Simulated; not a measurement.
The system is BiClO.

```
CELL_PARAMETERS angstrom
3.88551 0.00000 0.00000
0.00000 3.88551 0.00000
0.00000 0.00000 7.34890
ATOMIC_POSITIONS crystal
Bi 0.00000 0.50000 0.67096
Bi 0.50000 0.00000 0.32904
Cl 0.50000 0.00000 0.85280
Cl 0.00000 0.50000 0.14720
O 0.50000 0.50000 0.50000
O 0.00000 0.00000 0.50000
```

* Program: an electronic-structure code
* Task: single point
* Functional: PBE
* Potentials or basis: built-in PAW
* Cutoff: 420 eV (not typed: the program's choice for these potentials)
* k mesh: 7 × 7 × 4
* Occupations: fermi-dirac, width 0.05 eV
* Spin: no spin polarisation

On this cell: pressure 4.2 GPa; largest force 0.337 eV/Å; band gap on the k mesh 2.64 eV, indirect (least direct gap 3.02 eV).

The same run follows on a disturbed copy (atoms moved at random, drawn with an rms of 0.05 Å):

```xyz
6
Lattice="3.8855 0.0000 0.0000 0.0000 3.8855 0.0000 0.0000 0.0000 7.3489" Properties=species:S:1:pos:R:3 pbc="T T T"
Bi    0.0477    1.8618    4.9401
Bi    1.9218   -0.0387    2.4231
Cl    1.9604   -0.0064    6.2704
Cl   -0.0311    1.9213    1.1132
O     1.8972    1.9548    3.6835
O    -0.0237   -0.1101    3.6663
```

Question: What does the disturbed cell give?

Answer: The energy moves by +11.1 meV/atom; pressure 4.5 GPa; largest force 0.786 eV/Å; band gap on the k mesh 2.57 eV, indirect (least direct gap 2.97 eV).

Forces in eV/Å, atoms in the order of the input:
```
Bi  -0.319  0.054  0.258
Bi   0.009  0.018 -0.342
Cl  -0.122 -0.119  0.059
Cl   0.030  0.005 -0.147
O    0.397 -0.678 -0.002
O    0.006  0.720  0.174
```

Stress tensor (GPa, compression positive):
```
 4.85 -0.07 -0.90
-0.07  4.29 -0.30
-0.90 -0.30  4.29
```

Caveats: odd divisions of the mesh miss points on the zone boundary, where band edges often lie, so the gap on the mesh can be too wide; spin-orbit coupling is left out, which as a rule narrows the gap of such compounds by several tenths of an eV.

A k mesh can miss the band edges.

Time and hardware: of two timed runs behind this (PBE single point; inputs of 6 atoms), the shorter took 3.7 s of wall time and the longer 14 s, on 2 threads of Arm Neoverse V2. Launch command: `dft run input.yaml --threads 2 --pin off --max-ram 5120MiB --backend cpu --events-out ev --progress --plain --runs-dir out`. The hosts were shared with other jobs. The program was a development build.
